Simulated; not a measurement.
Ti₅Ge₃: Field gradients at the nuclei

The cell is a Materials Project structure (computed, not necessarily an observed phase), taken as it stands.

Space group P6_3/mcm (No. 193); a = 7.5496, c = 5.1989 Å, γ = 120.00°.

```csv
site,Wyckoff,site symmetry,x,y,z
Ti1,6g,m2m,0.0000,0.7492,0.7500
Ti4,4d,3.2,0.3333,0.6667,0.5000
Ge,6g,m2m,0.6107,0.6107,0.7500
```

One atom of each set is listed.

Method: Kohn–Sham DFT, PBE, plane waves and PAW (field gradients read without the response of the frozen cores, which leaves them typically 4 to 6 % off), scalar-relativistic, 420 eV cutoff, Γ-centred 5×5×7 k-points, Fermi–Dirac smearing 0.05 eV.

V_zz is the principal component of the electric field gradient with the largest magnitude, η = (V_xx − V_yy)/V_zz and C_Q = eQV_zz/h. ν_Q = 3|C_Q|/[2I(2I − 1)].

⁴⁹Ti: I = 7/2, Q = 247.0 mb; 73Ge: I = 9/2, Q = -196.0 mb. Q values from Pyykkö, Mol. Phys. 116, 1328 (2018).

(1) What field gradients does the calculation give at each kind of site?

Results:

(1) 

| site | atoms | first shell | C_Q (MHz) | η | ν_Q (MHz) |
| --- | --- | --- | --- | --- | --- |
| Ti1 | 6 | 5 Ge at 2.58–2.80 Å, 10 Ti at 3.16–3.28 Å | -21.5 | 0.18 | 1.54 |
| Ti4 | 4 | 8 Ti at 2.60–3.16 Å, 6 Ge at 2.67 Å | -10.1 | 0.00 | 0.720 |
| Ge | 6 | 9 Ti at 2.58–2.80 Å, 2 Ge at 3.09 Å | -34.3 | 0.68 | 1.43 |

An axis of threefold or higher order runs through Ti4, so V_zz lies along it and η is zero.

With no gap above 0.1 eV, as in a metal, the gradients converge slowly in k; expect changes of a tenth or more on a denser mesh.

Hardware: 1 thread of Intel Xeon Platinum 8488C (Sapphire Rapids) (x86_64; 8 cores open to the job, memory cap 3.0 GiB, no GPU), a shared host with a load of 0.4 a core. Wall time 38 s, CPU time 37 s, peak memory 0.89 GiB.
